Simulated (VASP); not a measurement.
**CaMg under changes of volume**

One of the cells (33.412 Å³/atom); the others are scaled copies at fixed shape and fractional positions:

```
Ca Mg
1.0
     3.69241    0.00000    0.00000
    -1.84621    3.19772    0.00000
     0.00000    0.00000    5.65953
Ca Mg
1 1
Direct
  0.00000 0.00000 0.50000
  0.66667 0.33333 0.00000
```

The cell comes from a database or a generator and needn't be the stable form of this composition.

```yaml
Program: VASP 6.6.1
Functional: r2SCAN
Potentials_or_basis: VASP PAW PBE potentials, release 64 (Ca_sv, Mg)
Cutoff: 520 eV
k_mesh: 8 × 8 × 5
Occupations: fermi-dirac, width 0.05 eV
Spin: no spin polarisation
```

```tsv
volume (Å³/atom)	energy over the lowest point (meV/atom)	pressure (GPa)
30.791	11.88	1.8
31.447	5.59	1.2
32.102	1.65	0.7
33.412	0.00	-0.3
34.067	1.94	-0.7
34.722	?	?
```

Task: What does the run at 34.722 Å³/atom give?

Result: Energy over the lowest point 5.51 meV/atom; pressure -1.1 GPa.

Worked out: A Birch-Murnaghan fit of order 3 (a polynomial in V^(-2/3)) to the other rows has its minimum at 33.03 Å³/atom with B0 = V·E''(V) = 23 GPa and B' = 3.5 at fixed shape and positions, which overstates the stiffness. It gives 5.52 meV/atom at 34.722 Å³/atom, against the run's 5.51, and -dE/dV = -1.1 GPa, against -1.1.

Energies are extrapolated to zero smearing.

Caveats: the PAW data sets were made with another functional, which shifts forces and pressure a little.

Time and hardware: 6 timed runs behind this (r2SCAN equation of state; inputs of 2 atoms) took 60 s to 2.4 min of wall time each (median 74 s), on one MPI rank of Intel Xeon Platinum 8488C (Sapphire Rapids). Launch command: `mpirun -np 1 vasp_std > vasp.out`. The hosts were shared with other jobs, which can slow a run.
